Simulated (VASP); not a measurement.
Crystal: TaCo3.

```
CELL_PARAMETERS angstrom
3.67000 0.00000 0.00000
0.00000 3.67000 0.00000
0.00000 0.00000 3.67000
ATOMIC_POSITIONS crystal
Ta 0.00000 0.00000 0.00000
Co 0.50000 0.50000 0.00000
Co 0.50000 0.00000 0.50000
Co 0.00000 0.50000 0.50000
```

- Program: VASP 6.6.1
- Task: relaxation of cell and atoms
- Functional: LAK
- Potentials or basis: VASP PAW PBE potentials, release 64 (Ta_pv, Co)
- Cutoff: 600 eV
- k mesh: 7 × 7 × 7
- Occupations: methfessel-paxton, width 0.1 eV
- Spin: collinear spin, ferromagnetic start
- Starting moments: [0.0, 2.0, 2.0, 2.0] μB

At the start: pressure 3.9 GPa; volume 12.36 Å³/atom.

Task: Where does the relaxation end?

Result: Over 4 steps the energy falls by 2.4 meV/atom and the volume is 12.59 Å³/atom (+1.9 %); space group Pm-3m (No. 221, to 0.05 Å); moment 1.84 μB per cell.

The path:
```csv
step,energy change (eV),largest force (eV/Å),pressure (GPa),volume (Å³)
1,0.0000,0.0000,3.94,49.43
2,0.0114,0.0000,-4.77,51.64
3,-0.0096,0.0000,0.35,50.28
4,-0.0096,0.0000,-0.01,50.37
```

Final structure:
```
Ta Co
1.0
     3.69317    0.00000    0.00000
     0.00000    3.69317    0.00000
     0.00000    0.00000    3.69317
Ta Co
1 3
Direct
  0.00000 0.00000 0.00000
  0.50000 0.50000 0.00000
  0.50000 0.00000 0.50000
  0.00000 0.50000 0.50000
```

Caveat: the PAW data sets were made with another functional, which shifts forces and pressure a little.

Cost: the LAK cell relaxation behind this (4 atoms in its input) needed 16 min (wall time) on one MPI rank of Intel Xeon Platinum 8259CL (Skylake/Cascade Lake). The command was `mpirun -np 1 vasp_std > vasp.out`. The host was shared, so the time is rough.
